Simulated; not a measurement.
NiPt:

```
Pt Ni
1.0
     2.70994    0.00000    0.00000
     0.00000    2.70994    0.00000
     0.00000    0.00000    3.57832
Pt Ni
1 1
Direct
  0.00000 0.00000 0.00000
  0.50000 0.50000 0.50000
```

The cell comes from a database or a generator and needn't be the stable form of this composition.

| Property | Result |
| --- | --- |
| Program | unnamed code |
| Task | relaxation of cell and atoms |
| Functional | RPBE |
| Potentials or basis | all-electron LAPW, scalar-relativistic |
| Basis error allowed | 0.001 eV/atom |
| k mesh | 7 × 7 × 6 |
| Occupations | fermi-dirac, width 0.05 eV |
| Spin | collinear spin, ferromagnetic start |
| Starting moments | [0.0, 1.0] μB |

At the start: volume 13.14 Å³/atom.

Task: How do energy, volume and symmetry change on relaxing?

Result: Over 6 steps the energy falls by 18.4 meV/atom and the volume is 13.72 Å³/atom (+4.4 %); space group P4/mmm (No. 123, to 0.05 Å); moment 1.08 μB per cell.

Step by step:
```
step  energy change (eV)  largest force (eV/Å)  volume (Å³)
   1              0.0000                0.0000        26.28
   2             -0.0343                0.0000        27.67
   3             -0.0363                0.0000        27.47
   4             -0.0367                0.0000        27.42
   5             -0.0368                0.0000        27.44
   6             -0.0368                0.0000        27.44
```

Final structure:
```yaml
crystal:
  lattice:
    - [2.72546, 0.00000, 0.00000]
    - [0.00000, 2.72546, 0.00000]
    - [0.00000, 0.00000, 3.69403]
  atoms:
    - { symbol: Pt, position: [0.00000, 0.00000, 0.00000] }
    - { symbol: Ni, position: [0.50000, 0.50000, 0.50000] }
```

Caveat: the k mesh is thin for a metal, which can move the energy by tens of meV per atom.

Cost: the RPBE cell relaxation behind this (2 atoms in its input) took 86 s of wall time on 2 threads of Arm Neoverse V2, with a peak memory of 0.53 GiB. Launch command: `dft run input.yaml --threads 2 --pin off --max-ram 6144MiB --backend cpu --events-out ev --progress --plain --runs-dir out`. The host was shared, so the time is rough. The program was a development build.
